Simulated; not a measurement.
# HfS2 (P-3m1): settings compared

The runs below take HfS2 through phonons, elastic constants, with PBE, PBEsol.

All numbers are computed with an electronic-structure code; they aren't measurements. Logs are shortened: lines on timing, memory, paths and dates and some standing lists are left out, and cuts for length are marked.

**Measured values to compare with.**

“Stress-Tuned Optical Transitions in Layered 1T-MX2 (M=Hf, Zr, Sn; X=S, Se) Crystals”, 2022, pmc:9565717 quotes, for a bulk crystal of HfS2: band gap 1.96 eV (indirect).

The runs below are set against these values where they give the same quantity.

**1. The structure**

It takes space group P-3m1 (No. 164, trigonal). Conventional cell: a = 3.640 Å, b = 3.640 Å, c = 6.056 Å, α = 90.00°, β = 90.00°, γ = 120.00°. Around Hf (site symmetry -3m) lie 6 S at 2.54 Å. S (site symmetry 3m) is surrounded by 3 Hf at 2.54 Å.

The cell is a database's computed one.

**2. Phonons, PBE**

The input, input.yaml:

```yaml
crystal:
  lattice:
    - [3.63966418, 0.0, 0.0]
    - [-1.81983209, 3.1520416411, 0.0]
    - [0.0, 0.0, 6.05556247]
  atoms:
    - { symbol: Hf, position: [0.0, 0.0, 0.0] }
    - { symbol: S, position: [0.3333333333, 0.6666666667, 0.23604795] }
    - { symbol: S, position: [0.6666666667, 0.3333333333, 0.76395205] }
kpoints:
  mp_grid: { grid: [8, 8, 5] }
scf:
  occupations: { method: fermi_dirac, width: 0.05 }
hamiltonian:
  xc: pbe
  pseudopotentials: { kind: all_electron, lapw: { basis_error: 0.002 } }
output: {}
phonons:
  method: fd
  supercell: [1, 1, 1]
```

Potentials or basis: all-electron LAPW, scalar-relativistic.

Command:

```sh
> dft run input.yaml --threads 2 --pin off --max-ram 6144MiB --backend cpu --events-out ev --progress --plain --runs-dir out
```

Standard output:

```text
Warning: RAYON_NUM_THREADS=2 ignored (pool sized by the plan → 2); use --threads N
LAPW: plane waves up to 8.131 Å⁻¹, error target 2.0e-3 eV per atom; small_component_spin mean_spin; S in spheres of 1.043 Å, 14 of its electrons in bands, Dirac shells []; Hf in spheres of 1.422 Å, 36 of its electrons in bands, Dirac shells [] (how accurate: hamiltonian.pseudopotentials.lapw.basis_error, Limitations)
Engine: dft, aarch64-unknown-linux-gnu
Pseudopotentials: kind: all_electron
Pseudopotential: Hf, LAPW, valence charge 36, lapw/all_electron/scalar/gaussian/Hf, Koelling and Harmon's equation, gaussian nucleus
Pseudopotential: S, LAPW, valence charge 14, lapw/all_electron/scalar/gaussian/S, Koelling and Harmon's equation, gaussian nucleus
Functional definition: PBE
  parameter kappa = 0.804
  parameter beta = 0.06672455060314922
  exchange = pbe_x(kappa = kappa, mu = beta*pi^2/3)
  correlation = pbe_c(beta = beta)
Crystal: 3 atoms, lattice volume = 69.472 Å³
Basis set: ecut = 251.89738471024953 eV, 627 PW (Γ), exchange–correlation at level 2
Bands: 39, of which v1, the nominal top of the filled ones, is band 32 counted from 1 (31 counted from 0)
Symmetry: 12 space group operations
k-points: 40 of 320
Non-local potential: Hf, projectors of the file, none
Non-local potential: S, projectors of the file, none
Initial density: superposition of atomic densities (chi_scale 0.1, normalization cell, long waves kept (reshape's long-wave potential 0.18 eV rms))
Initial wavefunctions: plane waves of lowest kinetic energy (no species holds an atomic orbital)
Functional: x = pbe(κ = 0.804, μ = 0.2195149727645171), c = pbe(β = 0.06672455060314922)
iter 1 solved again at ethr=3.89e-3 eV; its pass at ethr=1.00e-1 eV (dr2=2.49e0 eV) is discarded
SCF iter   1: F=—  HF=-431981.169488 eV  |F-HF|=—  |Δ(HF+E_count)|=         —  Δρ=4.83e-2  dr2=2.49e0  ethr=3.89e-3  ⟨swp⟩=2.0  Hψ=10448  notcnv=0
preconditioner: auto → Resta (q_TF=auto, 2.691 Å⁻¹)  ε∞=3.6  [insulator: Δε(μ)=2.169 eV  Ē_g=16.524 eV  σ=0.050 eV  W_gap=1.00  n_scr=22 (ndim 8)  ℏωp=26.7 eV  f_vac=0.177  D(μ)=0.00/eV (n_scr^D=0)  ε∞_Penn≈3.6]
[... 49 lines left out ...]
SCF iter   6: F=—  HF=-431980.289123 eV  |F-HF|=—  |Δ(HF+E_count)|=   1.56e-7  Δρ=6.17e-6  dr2=2.80e-8  ethr=1.45e-10  ⟨swp⟩=2.0  Hψ=10230  notcnv=0
SCF iter   7: F=—  HF=-431980.289123 eV  |F-HF|=—  |Δ(HF+E_count)|=   2.64e-8  Δρ=1.68e-6  dr2=2.53e-9  ethr=4.38e-11  ⟨swp⟩=3.0  Hψ=10775  notcnv=0
SCF iter   8: F=-431980.289123 eV  HF=-431980.289123 eV  |F-HF|=2.33e-10  |Δ(HF+E_count)|=   1.40e-9  Δρ=5.54e-7  dr2=4.35e-10  ethr=5.03e-12 (applied; sched 3.95e-12)  ⟨swp⟩=3.0  Hψ=10670  notcnv=0
SCF 4 converged in 8 iterations: F = -431980.289123 eV  dr2 = 4.35e-10
SCF converged after 11 iterations
Free energy (F): -431980.290736 eV
Harris-Foulkes:  -431980.290736 eV  (|F-HF|=6.40e-10)
Internal energy: -431980.290736 eV  (E = F + TS)
E sigma→0 (E₀):  -431980.290736 eV
Entropy (-TS):   -0.000000 eV (-0.000 meV/atom)
Fermi energy:    9.609624 eV
--- Per-component energies (eV) ---
  E_band       = -4593.992286
  E_kinetic    = 478305.560731
  E_xc         = -9811.971349
  E_electrostatic = -900473.880118  (all electrons and nuclei)
  E_smearing   = -0.000000  (= −TS)
  E_closure    = 0.000000  (closes the sum)
  E_atoms      = -431960.085912  (free atoms, spherical and without spin; not in F)
  Σ components = -431980.290736   (vs F -431980.290736, Δ=0.00e0)
  Basis errors (estimates in eV, not in F): energy 8.9e-4 per atom: plane waves 8.1e-4 (4.9e-4 summed), levels above the bands 3.4e-69, relativity 7.8e-8, radial functions 7.7e-5, core shells 2.9e-6; eigenvalues (radial functions only) 2.4e-6; not estimated: angular momenta, meshes, grids; target (lapw.basis_error) 2.0e-3; muffin-tin radii S 1.043 Å, Hf 1.422 Å
--- Forces (eV/Å), atoms counted from 1 ---
  atom   1  Hf    -0.00000000     0.00000000     0.00000000
  atom   2  S      0.00000000     0.00000000     0.22093929
  atom   3  S      0.00000000    -0.00000000    -0.22093929
  max |Σ_I F_I| component: 4.63e-18 eV/Å
--- Band table (eV; the first three rows and the last of 40) ---
  k-point 0: bands = ["-195.3393", "-195.3393", "-192.3780", "-192.3772", "-192.3772", "-192.3509", "-192.3509", "-140.1086", "-140.1086", "-140.1086", "-140.1086", "-140.1061", "-140.1060", "-52.9366", "-21.6224", "-21.5088", "-21.5088", "-3.9952", "-3.0707", "-2.9043", "-2.8851", "-2.8851", "-2.8775", "-2.8775", "-2.8631", "-2.1525", "4.4604", "6.2463", "6.2463", "8.9529", "8.9760", "8.9760", "11.0305", "11.0305", "11.7134", "14.5240", "14.5852", "14.5852", "14.8951"]
  k-point 1: bands = ["-195.3393", "-195.3393", "-192.3780", "-192.3772", "-192.3772", "-192.3509", "-192.3509", "-140.1086", "-140.1086", "-140.1086", "-140.1086", "-140.1061", "-140.1061", "-52.9366", "-21.6224", "-21.5088", "-21.5088", "-3.9464", "-3.0846", "-2.9043", "-2.8851", "-2.8851", "-2.8775", "-2.8775", "-2.8631", "-2.2294", "4.7083", "6.2551", "6.2551", "8.4379", "8.9451", "8.9451", "11.0202", "11.0202", "11.8439", "14.6882", "14.6882", "14.9050", "15.1147"]
  k-point 2: bands = ["-195.3393", "-195.3393", "-192.3780", "-192.3772", "-192.3772", "-192.3509", "-192.3509", "-140.1086", "-140.1086", "-140.1086", "-140.1086", "-140.1061", "-140.1061", "-52.9366", "-21.6225", "-21.5088", "-21.5088", "-3.8544", "-3.1176", "-2.9043", "-2.8851", "-2.8851", "-2.8775", "-2.8775", "-2.8631", "-2.3536", "5.2332", "6.2696", "6.2696", "7.5914", "8.8957", "8.8957", "11.0035", "11.0035", "11.9540", "14.8664", "14.8664", "15.1706", "16.1042"]
  k-point 39: bands = ["-195.3393", "-195.3393", "-192.3780", "-192.3772", "-192.3772", "-192.3509", "-192.3509", "-140.1086", "-140.1086", "-140.1086", "-140.1086", "-140.1061", "-140.1061", "-52.9297", "-21.6639", "-21.6121", "-21.5810", "-2.9962", "-2.9626", "-2.8933", "-2.8886", "-2.8870", "-2.8831", "-2.8684", "-2.4636", "-2.2573", "4.8669", "5.4684", "5.9275", "6.8431", "7.1598", "7.4913", "11.5163", "12.5129", "12.7409", "14.7274", "15.6801", "16.7762", "17.2427"]
--- Phonons: 3 displaced members + reference (amplitude 0.01 Å, Σ member SCF iterations 24) ---
  symmetry images taken by strict's conditions (phonons.symmetry_images: auto; settled by no image being taken that strict refuses)
  ASR residual: 1.072e-3 → 0.000e0 eV/Å²; symmetrization residual: 5.668e-4 eV/Å²
  largest component of a force at the reference: 2.2e-1 eV/Å
  ASR residual per site (eV/Å²): 1.07e-3 5.89e-4 5.89e-4
  Γ frequencies (cm⁻¹): 0.00 0.00 0.00 152.92 152.92 259.64 259.64 300.98 322.23
  density of states and harmonic sums: on the 20×20×10 q-mesh, interpolated from the force constants of a 1×1×1 supercell (no non-analytic term)
  largest difference from the sums on the solved wave vectors: F 5.71e-1 eV, S 8.29e-4 and C_V 2.58e-4 eV/K
  zero-point energy: 0.103438 eV/cell   skipped modes (ω ≤ 0): 18, of them read as no rigid motion or as one in doubt: 15 (6.750e-3 modes/cell left out, lowest 0.00 cm⁻¹)   left out of the sums: 8.33e-4 of the cell's modes: C_V's classical limit lies that fraction below 3 k_B per atom; for a crystal, a wire or a layer, F and S can be off by more, and a phonons.interpolated_qmesh denser along its periods is the remedy for the sampling
```

phthermo.tsv:

```text
# format = dft-phthermo/1
# interpolated_qmesh = 20 20 10
# force_constants_supercell = 1 1 1
# non_analytic_term = not included (the non-analytic LO-TO correction is not applied to the interpolated dynamical matrix; polar crystals: no LO-TO splitting at GAMMA, and LO and other optical branches, acoustic branches and sound speeds, and with them the density of states and the thermodynamics, can be off between the wave vectors that the force constants were sampled on, most near GAMMA; a larger extent of the force constants narrows that region and is not shown to mend the acoustic slopes)
# zero_point_energy_ev = 1.0343815717e-1
# n_skipped_modes = 18
# share_of_modes_left_out = 8.3333333333e-4
# vibrations_at_or_below_zero_n_entries = 15
# vibrations_at_or_below_zero_modes_per_cell = 6.7500000000e-3
# vibrations_at_or_below_zero_lowest_omega_inv_cm = 0.000
# rigid_motions_known_by = geometry
# t_k	f_vib_ev	s_ev_per_k	c_v_ev_per_k
0.0000	1.0343815717e-1	0.0000000000e0	0.0000000000e0
10.0000	1.0343058309e-1	2.9666370821e-6	7.9796943363e-6
20.0000	1.0333693339e-1	1.8321615571e-5	4.5848306377e-5
30.0000	1.0301963249e-1	4.6768400207e-5	9.8327040902e-5
40.0000	1.0237851178e-1	8.2284787953e-5	1.5119613521e-4
50.0000	1.0136081296e-1	1.2178878055e-4	2.0505996090e-4
[... 93 lines left out ...]
990.0000	-1.1182298162e0	1.9101287469e-3	7.6924979331e-4
1000.0000	-1.1373698264e0	1.9178605302e-3	7.6936174554e-4
```

It took 2.1 min on 2 threads of Arm Neoverse V1, shared host; peak memory 0.54 GiB.

Results:

| Property | Result |
| --- | --- |
| Free energy | -431980.2907 eV |
| Largest force | 0.221 eV/Å |
| Band gap on the k mesh | 1.20 eV, indirect (least direct gap 1.92 eV) |
| Highest phonon frequency at Γ, LO-TO splitting left out | 322 cm⁻¹ |

Forces on the atoms (eV/Å):
```
Hf   0.000  0.000  0.000
S    0.000  0.000  0.221
S    0.000  0.000 -0.221
```

Levels at points of the mesh, in eV from the valence-band top:
| k point | band 28 | band 29 | band 30 | band 31 | band 32 | band 33 | band 34 | band 35 | band 36 | band 37 |
| --- | --- | --- | --- | --- | --- | --- | --- | --- | --- | --- |
| (0.00, 0.00, 0.00) | -2.76 | -2.76 | -0.06 | -0.03 | -0.03 | 2.02 | 2.02 | 2.70 | 5.51 | 5.58 |
| (0.00, -0.50, 0.00) | -2.85 | -2.45 | -2.39 | -1.74 | -1.24 | 1.32 | 4.06 | 4.07 | 6.37 | 6.47 |

Phonon frequencies in cm⁻¹ (negative: imaginary):
```
              q point                    frequencies
(0.000, 0.000, 0.000)  0 0 0 153 153 260 260 301 322
```

Caveat: spin-orbit coupling is left out, which moves the levels of the heavy elements; an odd mesh through Γ misses points on the zone boundary, where band edges often lie.

[end of part 1 of 2]
